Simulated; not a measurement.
The cell comes from COD entry 1539013, which wasn't checked; take it as a given geometry.

ZrRu: DFT, PBE, all-electron LAPW, scalar-relativistic. What sets it apart from a plain run of this crystal: point nuclei.

```yaml
crystal:
  lattice:
    - [3.25, 0.0, 0.0]
    - [0.0, 3.25, 0.0]
    - [0.0, 0.0, 3.25]
  atoms:
    - { symbol: Zr, position: [0.5, 0.5, 0.5] }
    - { symbol: Ru, position: [0.0, 0.0, 0.0] }
kpoints:
  mp_grid: { grid: [13, 13, 13] }
scf:
  occupations: { method: fermi_dirac, width: 0.08 }
hamiltonian:
  xc: pbe
  pseudopotentials:
    kind: all_electron
    lapw: { basis_error: 0.001 }
    nuclear_model: point
output:
  forces: true
  stress: true
  eigenvalues: true
```

Output:

```
LAPW: plane waves up to 7.813 Å⁻¹, error target 1.0e-3 eV per atom; small_component_spin mean_spin; Zr in spheres of 1.370 Å, 28 of its electrons in bands, Dirac shells []; Ru in spheres of 1.445 Å, 26 of its electrons in bands, Dirac shells []
Engine: dft
Pseudopotentials: kind: all_electron
Pseudopotential: Zr, LAPW, valence charge 28, Koelling and Harmon's equation, point nucleus
Pseudopotential: Ru, LAPW, valence charge 26, Koelling and Harmon's equation, point nucleus
Functional definition: PBE
  parameter kappa = 0.804
  parameter beta = 0.06672455060314922
  exchange = pbe_x(kappa = kappa, mu = beta*pi^2/3)
  correlation = pbe_c(beta = beta)
Crystal: 2 atoms, lattice volume = 34.328 Å³
Basis set: ecut = 232.54603046933065 eV, 257 PW (Γ), exchange–correlation at level 2
Bands: 33, of which v1, the nominal top of the filled ones, is band 27 counted from 1 (26 counted from 0)
Symmetry: 48 space group operations
Space group: Pm-3m (ITA 221), of the structure as read, at distance tolerance 3.3e-5 Å
k-points: 84 of 2197
Non-local potential: Zr, projectors of the file, none
Non-local potential: Ru, projectors of the file, none
Initial density: superposition of atomic densities (chi_scale 0.1, normalization cell, long waves kept (reshape's long-wave potential 0.00 eV rms))
Initial wavefunctions: plane waves of lowest kinetic energy (no species holds an atomic orbital)
Functional: x = pbe(κ = 0.804, μ = 0.2195149727645171), c = pbe(β = 0.06672455060314922)
iter 1 solved again at ethr=1.53e-3 eV; its pass at ethr=1.00e-1 eV (dr2=8.28e-1 eV) is discarded
SCF iter   1: F=—  HF=-221227.712603 eV  |F-HF|=—  |Δ(HF+E_count)|=         —  Δρ=4.59e-2  dr2=8.29e-1  ethr=1.53e-3  ⟨swp⟩=2.0  Hψ=17248  notcnv=0
preconditioner: auto → Kerker (q_TF=auto, 2.942 Å⁻¹)  [metal: Δε(μ)=0.122 eV  Ē_g=6.079 eV  σ=0.080 eV  W_gap=0.36  n_scr=18 (ndim 8)  ℏωp=22.0 eV  f_vac=0.000  D(μ)=0.57/eV (n_scr^D=0)]
SCF iter   2: F=—  HF=-221228.998058 eV  |F-HF|=—  |Δ(HF+E_count)|=    1.29e0  Δρ=8.59e-2  dr2=4.96e0  ethr=1.53e-3  ⟨swp⟩=2.4  Hψ=8353  notcnv=0  recentre
SCF iter   3: F=—  HF=-221226.870226 eV  |F-HF|=—  |Δ(HF+E_count)|=    2.13e0  Δρ=1.76e-2  dr2=1.02e-1  ethr=1.53e-3  ⟨swp⟩=2.0  Hψ=7671  notcnv=0
SCF iter   4: F=—  HF=-221226.797204 eV  |F-HF|=—  |Δ(HF+E_count)|=         —  Δρ=4.59e-3  dr2=1.41e-2  ethr=1.90e-4  ⟨swp⟩=2.0  Hψ=8714  notcnv=0
the basis was enlarged: its passes take 394.6 KiB over the memory plan, 1 of 1 planned eigensolver slots
SCF iter   5: F=—  HF=-221226.792100 eV  |F-HF|=—  |Δ(HF+E_count)|=   5.10e-3  Δρ=3.47e-3  dr2=3.49e-3  ethr=2.61e-5  ⟨swp⟩=2.0  Hψ=8280  notcnv=0
SCF iter   6: F=—  HF=-221226.790692 eV  |F-HF|=—  |Δ(HF+E_count)|=   1.41e-3  Δρ=2.06e-3  dr2=2.04e-3  ethr=6.46e-6  ⟨swp⟩=2.0  Hψ=8279  notcnv=0
SCF iter   7: F=—  HF=-221226.790281 eV  |F-HF|=—  |Δ(HF+E_count)|=   4.11e-4  Δρ=1.34e-3  dr2=1.26e-3  ethr=3.77e-6  ⟨swp⟩=2.0  Hψ=8268  notcnv=0
iter 8 solved again at ethr=1.31e-8 eV; its pass at ethr=2.34e-6 eV (dr2=7.05e-6 eV) is discarded
SCF iter   8: F=—  HF=-221226.789915 eV  |F-HF|=—  |Δ(HF+E_count)|=   3.66e-4  Δρ=1.59e-4  dr2=7.08e-6  ethr=1.31e-8  ⟨swp⟩=2.0  Hψ=13791  notcnv=0
SCF iter   9: F=—  HF=-221226.789904 eV  |F-HF|=—  |Δ(HF+E_count)|=   1.12e-5  Δρ=1.05e-4  dr2=7.91e-6  ethr=1.31e-8  ⟨swp⟩=2.0  Hψ=8281  notcnv=0
SCF iter  10: F=—  HF=-221226.789902 eV  |F-HF|=—  |Δ(HF+E_count)|=   2.43e-6  Δρ=8.96e-5  dr2=5.74e-6  ethr=1.31e-8  ⟨swp⟩=2.0  Hψ=8280  notcnv=0
SCF iter  11: F=—  HF=-221226.789900 eV  |F-HF|=—  |Δ(HF+E_count)|=   1.40e-6  Δρ=1.86e-5  dr2=2.26e-7  ethr=1.06e-8  ⟨swp⟩=2.0  Hψ=8280  notcnv=0
SCF iter  12: F=-221226.789900 eV  HF=-221226.789900 eV  |F-HF|=1.61e-8  |Δ(HF+E_count)|=   4.09e-8  Δρ=5.23e-6  dr2=1.26e-8  ethr=4.19e-10  ⟨swp⟩=2.0  Hψ=8280  notcnv=0
SCF 1 converged in 12 iterations: F = -221226.789900 eV  dr2 = 1.26e-8
SCF converged after 12 iterations
Free energy (F): -221226.789900 eV
Harris-Foulkes:  -221226.789900 eV  (|F-HF|=1.61e-8)
Internal energy: -221226.777244 eV  (E = F + TS)
E sigma→0 (E₀):  -221226.783572 eV
Entropy (-TS):   -0.012656 eV (-6.328 meV/atom)
Fermi energy:    21.071352 eV
--- Per-component energies (eV) ---
  E_band       = -5806.690906
  E_kinetic    = 229377.875398
  E_xc         = -6753.965779
  E_electrostatic = -443850.686863  (all electrons and nuclei)
  E_smearing   = -0.012656  (= −TS)
  E_closure    = 0.000000  (closes the sum)
  E_atoms      = -221208.945819  (free atoms, spherical and without spin; not in F)
  Σ components = -221226.789900   (vs F -221226.789900, Δ=0.00e0)
  Basis errors (estimates in eV, not in F): energy 2.4e-4 per atom: plane waves 1.9e-4 (1.0e-4 summed), levels above the bands 3.3e-47, relativity 5.8e-9, radial functions 4.1e-5, core shells 1.2e-6; eigenvalues (radial functions only) 1.6e-6; not estimated: angular momenta, meshes, grids; target (lapw.basis_error) 1.0e-3; muffin-tin radii Zr 1.370 Å, Ru 1.445 Å
--- Forces (eV/Å), atoms counted from 1 ---
  atom   1  Zr    -0.00000000     0.00000000     0.00000000
  atom   2  Ru    -0.00000000     0.00000000     0.00000000
  max |Σ_I F_I| component: 6.97e-30 eV/Å
--- Stress (GPa, compression-positive) ---
        3.529449       0.000000       0.000000
        0.000000       3.529449       0.000000
        0.000000       0.000000       3.529449
  P = ⅓ Tr σ = 3.5294 GPa (35.294 kbar)
--- Band table (eV; the first three rows and the last of 84) ---
  k-point 0: bands = ["-290.5576", "-290.5576", "-290.5576", "-248.3380", "-248.3380", "-248.2875", "-248.2875", "-248.2875", "-147.7215", "-147.7215", "-147.7143", "-147.7143", "-147.7143", "-51.4966", "-27.8038", "-21.4824", "-21.4824", "-21.4824", "-5.6393", "-5.6393", "-5.6393", "14.3187", "16.2317", "16.2317", "19.4325", "19.4325", "19.4325", "22.8528", "22.8528", "25.9165", "25.9165", "25.9165", "29.5653"]
  k-point 1: bands = ["-290.5576", "-290.5576", "-290.5576", "-248.3380", "-248.3380", "-248.2875", "-248.2875", "-248.2875", "-147.7215", "-147.7215", "-147.7143", "-147.7143", "-147.7143", "-51.4963", "-27.8021", "-21.4858", "-21.4818", "-21.4818", "-5.6701", "-5.6384", "-5.6384", "14.4435", "16.2901", "16.3303", "19.4202", "19.4202", "19.4661", "22.7135", "22.9034", "25.4957", "25.4957", "25.8385", "29.2148"]
  k-point 2: bands = ["-290.5576", "-290.5576", "-290.5576", "-248.3380", "-248.3380", "-248.2875", "-248.2875", "-248.2875", "-147.7215", "-147.7215", "-147.7143", "-147.7143", "-147.7143", "-51.4955", "-27.7974", "-21.4953", "-21.4803", "-21.4803", "-5.7546", "-5.6358", "-5.6358", "14.8054", "16.4630", "16.6076", "19.3907", "19.3907", "19.5626", "22.3240", "23.0336", "24.6472", "24.6472", "25.6211", "28.3715"]
  k-point 83: bands = ["-290.5576", "-290.5576", "-290.5576", "-248.3380", "-248.3380", "-248.2875", "-248.2875", "-248.2875", "-147.7215", "-147.7215", "-147.7143", "-147.7143", "-147.7143", "-51.4821", "-27.6841", "-21.5454", "-21.5451", "-21.5451", "-6.0362", "-6.0362", "-6.0342", "18.1857", "18.3274", "18.3274", "19.1446", "19.1446", "19.2152", "21.2395", "21.2395", "26.1651", "26.1651", "27.8389", "30.4637"]
```

Run time: the run behind this (2 atoms in its input) needed 28 s of wall time on one thread (processor not recorded). The program was a development build.
